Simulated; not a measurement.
A plane-wave DFT run (scalar-relativistic PAW potentials unless the input names others): input and command.

```yaml
crystal:
  lattice:
    - [3.2300235058, 0.0, 0.0]
    - [-1.6150117529, 2.7972824109, 0.0]
    - [0.0, 0.0, 27.4527337477]
  atoms:
    - { symbol: O, position: [0.3333333333, 0.6666666667, 0.3096230808] }
    - { symbol: Zn, position: [0.6666666667, 0.3333333333, 0.3326185251] }
    - { symbol: O, position: [0.6666666667, 0.3333333333, 0.4045917157] }
    - { symbol: Zn, position: [0.3333333333, 0.6666666667, 0.4275871599] }
    - { symbol: O, position: [0.3333333333, 0.6666666667, 0.4995820623] }
    - { symbol: Zn, position: [0.6666666667, 0.3333333333, 0.5228807654] }
    - { symbol: O, position: [0.6666666667, 0.3333333333, 0.594261565] }
    - { symbol: Zn, position: [0.3333333333, 0.6666666667, 0.6198389355] }
    - { symbol: H, position: [0.3333333333, 0.6666666667, 0.6784376005], spin: 1.0 }
basis:
  ecutwfc: 420
kpoints:
  mp_grid: { grid: [9, 9, 1] }
hamiltonian:
  xc: pbesol
scf:
  occupations: { method: gaussian, width: 0.05 }
  max_iter: 5
output:
  forces: true
  eigenvalues: true
magnetization:
  spin_polarized: true
efield:
  axis: 3
  dipole_correction: true
  ramp_width: 0.04
```

```bash
dft run input.yaml --threads 2 --pin off --max-ram 5120MiB --backend cpu --events-out ev --progress --plain --runs-dir out
```

Abridged log:
```
Pseudopotentials: kind: paw
Pseudopotential: O, paw, valence charge 6, recommended cutoff 420 eV (normal)
Pseudopotential: Zn, paw, valence charge 12, recommended cutoff 420 eV (normal)
Pseudopotential: H, paw, valence charge 1, recommended cutoff 420 eV (normal)
Functional definition: PBEsol
Crystal: 9 atoms, lattice volume = 248.043 Å³
Basis set: ecut = 420 eV, 4939 PW (Γ), exchange–correlation on 48×48×384 points (8 copies of the dense FFT grid, shifted against one another)
Bands: 46, of which v1, the nominal top of the filled ones, is band 37 counted from 1 (36 counted from 0)
Symmetry: 6 space group operations
k-points: 12 of 81 (time reversal used)
Initial density: superposition of atomic densities (neutral atoms: chi_scale 0, normalization atom)
Starting moments: Σ|m| = 1 μB on 1 of 9 sites
Initial wavefunctions: pseudopotential atomic-orbital guess
Functional: x = pbesol(κ = 0.804, μ = 0.12345679), c = pbesol(β = 0.046)
SCF iter   1: F=—  HF=-15387.092857 eV  |F-HF|=—  |Δ(HF+E_count)|=         —  Δρ=4.47e-2 (↑4.47e-2 ↓4.37e-2) dr2=3.38e1  dr2_m=6.13e-2  M=1.000 μB ∫|m|=1.004 μB  β_m=0.30  ethr=3.10e-3  p= 0.000 e·Å  D=-2.48e-6 V/Å  ΔV_dip=0.00 eV  dr2_dipole=7.91e0  V_vac-E_F(+/−)=8.02/8.02 eV  ⟨swp⟩=9.4  Hψ=5459  notcnv=0  defer=8
efield: sawtooth ramp at fractional position 0.9740 (placed from the atoms, in the widest stretch of the axis that holds none; the zero of the levels goes with the place), width 0.0400; the density the first Hamiltonian is built on has a dipole p =  0.000 e·Å; the dipole correction subtracts the counter field D = -2.48e-6 V/Å, which shifts the + side's vacuum level by +0.00 eV against the − side's; the planar-averaged density in the ramp window peaks in size at 3.7e-6 e/Å³
spin=Collinear: Resta preconditioning applied to the charge; magnetization (m = ρ↑ − ρ↓) channel mixes plain (no charge-response kernel on spin).
SCF iter   2: F=—  HF=-15385.474735 eV  |F-HF|=—  |Δ(HF+E_count)|=    1.62e0  Δρ=3.88e-2 (↑3.30e-2 ↓3.88e-2) dr2=1.20e2  dr2_m=2.03e-1  M=0.400 μB ∫|m|=0.426 μB  β_m=0.30  ethr=3.10e-3  p=0.395 e·Å  D=2.88e-1 V/Å  ΔV_dip=-7.92 eV  dr2_dipole=6.37e1  V_vac-E_F(+/−)=0.75/8.67 eV  ⟨swp⟩=4.2  Hψ=2553  notcnv=0  defer=82  κ⁻¹=1.0e0(r=1)
spin=Collinear: LDOS preconditioning applied to the charge; magnetization (m = ρ↑ − ρ↓) channel mixes plain (no charge-response kernel on spin).
SCF iter   3: F=—  HF=-15382.630953 eV  |F-HF|=—  |Δ(HF+E_count)|=    2.84e0  Δρ=3.08e-2 (↑2.56e-2 ↓3.08e-2) dr2=2.04e1  dr2_m=1.30e-1  M=0.032 μB ∫|m|=0.205 μB  β_m=0.30  ethr=3.10e-3  p=0.107 e·Å  D=7.78e-2 V/Å  ΔV_dip=-2.14 eV  dr2_dipole=7.26e0  V_vac-E_F(+/−)=6.50/8.64 eV  ⟨swp⟩=11.1  Hψ=10133  notcnv=0  κ⁻¹=7.1e-3(r=2)
SCF iter   4: F=—  HF=-15382.428377 eV  |F-HF|=—  |Δ(HF+E_count)|=   2.03e-1  Δρ=2.19e-2 (↑2.17e-2 ↓2.19e-2) dr2=9.94e0  dr2_m=4.29e-2  M=0.845 μB ∫|m|=0.847 μB  β_m=1.00  ethr=3.10e-3  p=0.033 e·Å  D=2.43e-2 V/Å  ΔV_dip=-0.67 eV  dr2_dipole=3.08e0  V_vac-E_F(+/−)=7.39/8.06 eV  ⟨swp⟩=9.7  Hψ=8953  notcnv=0  κ⁻¹=5.2e-3(r=3)
SCF iter   5: F=—  HF=-15382.053594 eV  |F-HF|=—  |Δ(HF+E_count)|=   3.75e-1  Δρ=2.48e-2 (↑1.90e-2 ↓2.48e-2) dr2=1.82e1  dr2_m=1.65e-1  M=0.047 μB ∫|m|=0.194 μB  β_m=0.30  ethr=3.10e-3  p=0.139 e·Å  D=1.01e-1 V/Å  ΔV_dip=-2.78 eV  dr2_dipole=8.56e0  V_vac-E_F(+/−)=5.46/8.24 eV  ⟨swp⟩=10.6  Hψ=10268  notcnv=0  κ⁻¹=3.6e-4(r=4)
WARN: efield: at this solve's end the planar-averaged density reaches -7.77e-5 e/Å³ inside the ramp window [0.9376, 0.0505] (bound 1e-5 e/Å³); by the running means of the window's planes the mean density over a ramp is at most 5.17e-5 e/Å³, which is held to the bound (the quickstart, § The vacuum guard, A window that rings); the window's nearer edge stands 7.11 Å from this solve's nearest atom along the axis. Its work functions, free energy, forces, stress, dipole, levels and responses can be off, and this figure does not tell by how much. A short vacuum, a low `basis.ecutwfc` or `basis.ecutrh ...
```

Q: What is wrong with this input?

A: The fault is too few SCF iterations (scf.max_iter: not typed → 5, the first being the value of the sound run). Setting it back cures it. The log, from which this was withheld above, says: «Error: did not converge after 5 iterations: dr2 = 1.82e1 (threshold 1.00e-7), under the density mixer `broyden`, the choice of which `scf.mixing.algorithm: auto` left to the run (type `scf.mixing.algorithm: broyden` to keep it); raise `scf.max_iter`, which need not help a stalled SCF, or adjust the mixing (`scf.mixing`) or, under a smearing, its width (`scf.occupations.width` …» The run stopped without converging. A reference run on usual settings, whose relaxation ended at this geometry, converged, and the end of its own relaxation has largest force 1.384 eV/Å (on an atom or along a direction that it held fixed), no gap on the mesh.

It took 5.6 s on 2 threads of AMD EPYC 9R45 96-Core Processor (Zen 5), on a shared host, peak memory 0.59 GiB.